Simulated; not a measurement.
The system is P.

```
P
1.0
     1.64774   -5.46504    0.00000
     1.64774    5.46504    0.00000
     0.00000    0.00000    4.54364
P
4
Direct
  0.90414 0.09586 0.58882
  0.09586 0.90414 0.41118
  0.59586 0.40414 0.08882
  0.40414 0.59586 0.91118
```

Base run:

| Quantity | Value |
| --- | --- |
| Program | unnamed code |
| Functional | PBEsol |
| Potentials or basis | all-electron LAPW, scalar-relativistic |
| Cutoff | 222 eV (chosen from the basis error) |
| Basis error allowed | 0.002 eV/atom |
| k mesh | 8 × 8 × 6 |
| Occupations | fermi-dirac, width 0.05 eV |
| Spin | no spin polarisation |

Its results: band gap on the k mesh 0.01 eV, direct; pressure -0.6 GPa; largest force 0.294 eV/Å.

**Question.** The run is repeated on the same cell with these changes: functional from PBEsol to r2SCAN. What comes out?

**Answer.** Band gap on the k mesh 0.24 eV, direct; pressure 0.7 GPa; largest force 0.089 eV/Å.

r2SCAN gives the wider gap, since meta-GGAs in the generalised Kohn-Sham scheme recover part of the derivative discontinuity.

Wall times with 4 atoms in the input: r2SCAN band structure, 26 s; PBEsol band structure, 27 s. They ran on 2 threads of Intel Xeon Platinum 8259CL (Skylake/Cascade Lake). The times give a sense of scale, and aren't a controlled comparison. The hosts were shared, so the times are rough. The program was a development build.
